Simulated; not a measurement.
**CdTe: a vibration from a frozen displacement**

Method: DFT r2SCAN, scalar-relativistic, plane waves, PAW. Cutoff 500 eV, Γ-centred 8×8×8 k-points, Gaussian smearing of 0.05 eV. Spin–orbit coupling is left out, which matters for the heavy elements here. No spin polarisation. Energies are free energies at this smearing, counted from the undisturbed cell; pressure is positive in compression.

The starting cell (relaxed at this level):

```
Cd Te
1.0
     0.00000    3.27790    3.27790
     3.27790    0.00000    3.27790
     3.27790    3.27790    0.00000
Cd Te
1 1
Direct
  0.00000 0.00000 0.00000
  0.75000 0.75000 0.75000
```

Every Te atom is moved by x along the Cartesian unit vector (0.707, 0.707, 0.000); the cell and all other atoms stay fixed. The cell's volume is 70.44 Å³; the moved atoms weigh 127.600 u together and the others 112.414 u.

```csv
x (Å),ΔE (meV/cell),total force on the moved atoms along the move (eV/Å),pressure (GPa)
-0.1000,20.55,0.4137,0.1738
-0.0500,5.11,0.2049,0.0691
0.0000,0.00,0.0000,0.0343
0.0250,1.28,-0.1022,0.0430
0.0750,11.53,-0.3084,0.1127
```

Q: What frequency belongs to this motion?

A: The force constant is k = −dF/dx = 4.093 eV/Å², from the parabola through x = -0.0500, 0 and 0.0250. In every cell the moved atoms swing against the rest, so the mass is μ = m₁m₂/(m₁ + m₂) = 59.763 u, and ν̃ = 521.5 cm⁻¹ × √(|k|/μ) = 136 cm⁻¹. To first order in x, and within 1 %, the force on every atom lies along the move and, within each of the two groups, in proportion to the atom's mass, so this is itself a mode at the zone centre of this cell, taken without macroscopic field (the transverse frequency in a polar insulator).

Q: How far does the harmonic law reach?

A: At x = -0.100 Å, kx²/2 = 20.46 meV against the computed 20.55 meV (+0.4 %): the well is still close to harmonic there.

The motion is the transverse optical mode of zinc-blende CdTe, and 136 cm⁻¹ lies close to the measured frequency. It is low because both atoms are heavy and the long, polar Cd–Te bonds resist stretching and bending only weakly.

The ratio of force to displacement grows slightly with amplitude in both directions, so the well hardens a little. Its evenness is imposed by symmetry: a twofold rotation turns this displacement into its opposite, which removes the cubic term along this line. The lattice does allow such a term along the bond direction, so the nearly harmonic energy here doesn't show that the mode is weakly anharmonic in general.

The pressure also rises for either sign of the displacement, roughly as its square. Exciting the mode therefore pushes the cell outwards, and equivalently the mode should stiffen under compression, as is usual for optical bond-stretching modes. This doesn't settle the sign of the thermal expansion, to which the transverse acoustic modes of tetrahedral semiconductors can contribute negatively at low temperature.

Cost: 5 of the runs behind this (r2SCAN single point; inputs of 2 atoms) took 4.5 to 80 s of wall time each (median 75 s), on 1 to 2 threads of Arm Neoverse V2 or Intel Xeon at 2.5 GHz (Skylake/Cascade Lake). Launch command of the longest: `dft run input.yaml --threads 1 --pin off --max-ram 2560MiB --backend cpu --events-out ev --progress --plain --runs-dir out`. The hosts were shared, so the times are rough. The program was a development build.
